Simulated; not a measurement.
## TiPd: strain energy, fitted

TiPd, P4/mmm, a = 2.792 Å, c = 3.834 Å. The structure is a Materials Project entry; whether it is the stable form wasn't checked. The program: PBEsol, PAW, 420 eV, Γ-centred 16×16×12 mesh on 2 atoms, Gaussian smearing 0.10 eV; no spin polarisation. Series: strain along c alone, the other axes held, atoms fixed by symmetry; x is the strain in per cent. y is the free energy over the unstrained cell, V0 = 14.947 Å³/atom.

```tsv
x (%)	y (meV/atom)
-6.0	?
-4.0	22.27
-2.0	5.42
0.0	0.00
2.0	4.83
4.0	18.82
6.0	41.08
```

Task: Fit y = c2 x² + c3 x³ to the other rows, turn c2 into a modulus, and predict the missing energy.

Result: Least squares on the rows shown. y = 1.2892 x² − 0.025042 x³. In eV per unit strain² c2 is 12.89; this is C33 with relaxed ions (E = ½ C33 V0 ε²): 2 × 12.89 × 160.2 / (14.947) = 276 GPa. The unstrained cell keeps some stress along the strain, worth a slope of -0.05 meV/atom per %, which the form leaves out. At x = -6.0 the fit asked for gives 51.82 meV/atom. The run gave 51.70 meV/atom, so the fit is 0.12 meV/atom too high, within twice the rms miss on the fitted rows (0.12 meV/atom).

Timing: 7 of the runs behind this (PBEsol single point; inputs of 2 atoms) took 6 to 7.8 s of wall time each (median 6.1 s), on one thread (processor not recorded). The program was a development build.
